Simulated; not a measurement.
The system is Al2O3.

```
Al O
1.0
     2.39880    1.38495    4.46271
    -2.39880    1.38495    4.46271
     0.00000   -2.76990    4.46271
Al O
4 6
Cartesian
  0.0000 0.0000 9.2806
  0.0000 0.0000 4.1075
  0.0000 0.0000 6.6941
  0.0000 0.0000 0.0000
  -0.6910 -1.2973 5.4640
  -1.4690 -0.0502 7.9241
  0.7780 -1.2471 7.9241
  -0.7780 1.2471 5.4640
  1.4690 0.0502 5.4640
  0.6910 1.2973 7.9241
```

Measurements of this composition are mostly on another form, of space group No. 167.

| Quantity | Value |
| --- | --- |
| Program | unnamed code |
| Task | relaxation of cell and atoms |
| Functional | PBE |
| Dispersion | D3(BJ) |
| Potentials or basis | built-in PAW |
| Cutoff | 420 eV (not typed: the program's choice for these potentials) |
| k mesh | 7 × 7 × 7 |
| Occupations | fermi-dirac, width 0.05 eV |
| Spin | no spin polarisation |

At the start: volume 8.90 Å³/atom.

Where does the relaxation end?

It ends after 9 steps and the volume is 9.02 Å³/atom (+1.4 %); space group R-3 (No. 148, to 0.05 Å).

The path:
```tsv
step	energy change (eV)	largest force (eV/Å)	volume (Å³)
1	0.0000	0.2564	88.96
2	-0.0114	0.1120	89.42
3	-0.0139	0.0755	90.15
4	-0.0148	0.0074	90.04
5	-0.0146	0.0045	90.13
6	-0.0146	0.0017	90.13
7	-0.0214	0.0020	90.13
8	-0.0211	0.0013	90.19
9	-0.0213	0.0013	90.19
```

Final structure:
```
Al O
1.0
     2.41082    1.39189    4.47946
    -2.41082    1.39189    4.47946
     0.00000   -2.78377    4.47946
Al O
4 6
Direct
  0.69379 0.69379 0.69379
  0.30621 0.30621 0.30621
  0.50000 0.50000 0.50000
  0.00000 0.00000 0.00000
  0.10787 0.39623 0.72189
  0.27811 0.89213 0.60377
  0.60377 0.27811 0.89213
  0.39623 0.72189 0.10787
  0.72189 0.10787 0.39623
  0.89213 0.60377 0.27811
```

Caveat: the plane-wave basis is chosen anew once the cell has moved, so the energies of steps on either side of that aren't comparable; the pressure holds a Pulay correction of +0.8 GPa for the finite cutoff.

The PBE+D3(BJ) cell relaxation behind this (10 atoms in its input) took 20 s (wall time) on 4 threads of Arm Neoverse V2, with a peak memory of 0.49 GiB. Launch command: `dft run input.yaml --threads 4 --pin off --max-ram 11264MiB --backend cpu --events-out ev --progress --plain --runs-dir out`. The host was shared, and the program was a development build.
